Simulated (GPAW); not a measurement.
TaSeS:

```
CELL_PARAMETERS angstrom
3.43333 0.00000 0.00000
-1.71666 2.97335 0.00000
0.00000 0.00000 6.39995
ATOMIC_POSITIONS crystal
Ta 0.00000 0.00000 0.01060
Se 0.66667 0.33333 0.74391
S 0.33333 0.66667 0.24549
```

The cell comes from a database or a generator and needn't be the stable form of this composition.

```yaml
Program: GPAW 26.7.0
Task: single point
Functional: PBEsol
Potentials_or_basis: PAW data sets generated in the run's folder for this functional
Cutoff: 600 eV
Basis: pw
k_mesh: 9 × 9 × 4
Occupations: fermi-dirac, width 0.05 eV
Spin: no spin polarisation
```

On this cell: pressure -4.2 GPa; largest force 0.400 eV/Å; band gap on the k mesh none (metal or under the smearing width).

The same run follows on a disturbed copy (atoms moved at random, drawn with an rms of 0.05 Å):

```
Ta Se S
1.0
     3.43333    0.00000    0.00000
    -1.71666    2.97335    0.00000
     0.00000    0.00000    6.39995
Ta Se S
1 1 1
Direct
  0.02318 0.01582 0.01090
  0.66014 0.33410 0.74662
  0.33711 0.67548 0.24853
```

Q: What changes?

A: The energy (extrapolated to zero smearing) moves by +7.1 meV/atom; pressure -4.1 GPa; largest force 0.611 eV/Å; band gap on the k mesh none (metal or under the smearing width).

Forces in eV/Å, atoms in the order of the input:
```
Ta  -0.441 -0.216  0.363
Se   0.294  0.190  0.181
S    0.148  0.025 -0.544
```

Stress tensor (GPa, compression positive):
```
-4.03  0.26 -0.66
 0.26 -4.56 -0.68
-0.66 -0.68 -3.73
```

Caveats: this functional lacks dispersion, which binds the layers, so the pressure and a relaxed spacing across them are unreliable (some runs).

Run times: of two timed runs behind this (PBEsol single point; inputs of 3 atoms), the shorter needed 36 s of wall time and the longer 2 min, on one thread of Arm Neoverse V2. The hosts were shared with other jobs, which can slow a run.
